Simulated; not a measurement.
# HgF2: the effect of functional

The system is HgF2.

```
CELL_PARAMETERS angstrom
0.00000 2.75141 2.75141
2.75141 0.00000 2.75141
2.75141 2.75141 0.00000
ATOMIC_POSITIONS crystal
Hg 0.00000 0.00000 0.00000
F 0.75000 0.75000 0.75000
F 0.25000 0.25000 0.25000
```

The cell isn't the ideal one: volume scaled by 0.98.

Alike in all runs:

| Quantity | Value |
| --- | --- |
| Program | unnamed code |
| Task | single point |
| Potentials or basis | built-in PAW |
| Cutoff | 420 eV (not typed: the program's choice for these potentials) |
| k mesh | 8 × 8 × 8 |
| Occupations | fermi-dirac, width 0.05 eV |
| Spin | no spin polarisation |

```csv
functional,gap on the mesh (eV),pressure (GPa)
LDA,0.69,-3.0
PBE,0.94,7.9
PBEsol,?,?
```

Problem. What does the run with functional PBEsol give?

Solution. gap on the mesh 0.80 eV; pressure 2.1 GPa.

Caveats: spin-orbit coupling is left out, which moves the levels of the heavy elements; the PAW data sets come from PBE, with cores solved anew for the run's functional, which leaves a small shift of forces and pressure (some runs).

Wall times with 3 atoms in the input: LDA single point, 1.4 s; PBE single point, 1.4 s; PBEsol single point, 1.5 s. They ran on 2 threads of Arm Neoverse N1. Each time covers all that its run computed. The hosts were shared, so the times are rough. The program was a development build.
